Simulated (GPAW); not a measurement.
## ZrS: relaxation of cell and atoms with revPBE

The system is ZrS.

```
CELL_PARAMETERS angstrom
0.00000 2.62500 2.62500
2.62500 0.00000 2.62500
2.62500 2.62500 0.00000
ATOMIC_POSITIONS crystal
Zr 0.00000 0.00000 0.00000
S 0.50000 0.50000 0.50000
```

```
Program             : GPAW 26.7.0
Task                : relaxation of cell and atoms
Functional          : revPBE
Potentials or basis : the program's PAW data sets (release 1.2.1) made for this functional
Cutoff              : 600 eV
Basis               : pw
k mesh              : 9 × 9 × 9
Occupations         : fermi-dirac, width 0.05 eV
Spin                : no spin polarisation
Maxiter             : 150
Optimizer           : BFGS
Fmax                : 0.02 eV/Å
Max steps           : 60
Convergence         : density=1e-05 forces=0.0001
```

```yaml
Relaxed_volume: 18.03 Å³/atom
Relaxed_cell: a = 3.708 Å, b = 3.708 Å, c = 3.708 Å, α = 60.00°, β = 60.00°, γ = 60.00°
Space_group_after_relaxing_to_0.05_Å: Fm-3m (No. 225)
Energy_gained_by_relaxing: 0.0 meV/atom
Ionic_steps: 3
Pressure_after_relaxing: 0.0 GPa
Band_gap_on_the_k_mesh: none (metal or under the smearing width)
```

Final structure:
```cif
data_structure
_symmetry_space_group_name_H-M 'P 1'
_symmetry_Int_Tables_number 1
_cell_length_a 3.7085
_cell_length_b 3.7085
_cell_length_c 3.7085
_cell_angle_alpha 60.000
_cell_angle_beta 60.000
_cell_angle_gamma 60.000
_cell_volume 36.06
loop_
_atom_site_label
_atom_site_type_symbol
_atom_site_fract_x
_atom_site_fract_y
_atom_site_fract_z
_atom_site_occupancy
Zr1 Zr 0.00000 0.00000 0.00000 1
S1 S 0.50000 0.50000 0.50000 1
```

Levels at points of the mesh, in eV from the Fermi level:
| k point | band 6 | band 7 | band 8 | band 9 | band 10 | band 11 | band 12 | band 13 |
| --- | --- | --- | --- | --- | --- | --- | --- | --- |
| (0.00, 0.00, 0.00) | -3.53 | -3.53 | -3.53 | -1.30 | -1.30 | -1.30 | -0.62 | -0.62 |

Run time: 35 s on 1 thread of Arm Neoverse V2 (shared host), peak memory 0.18 GiB.

Caveat: the real-space grid changes only in steps as the cell moves.
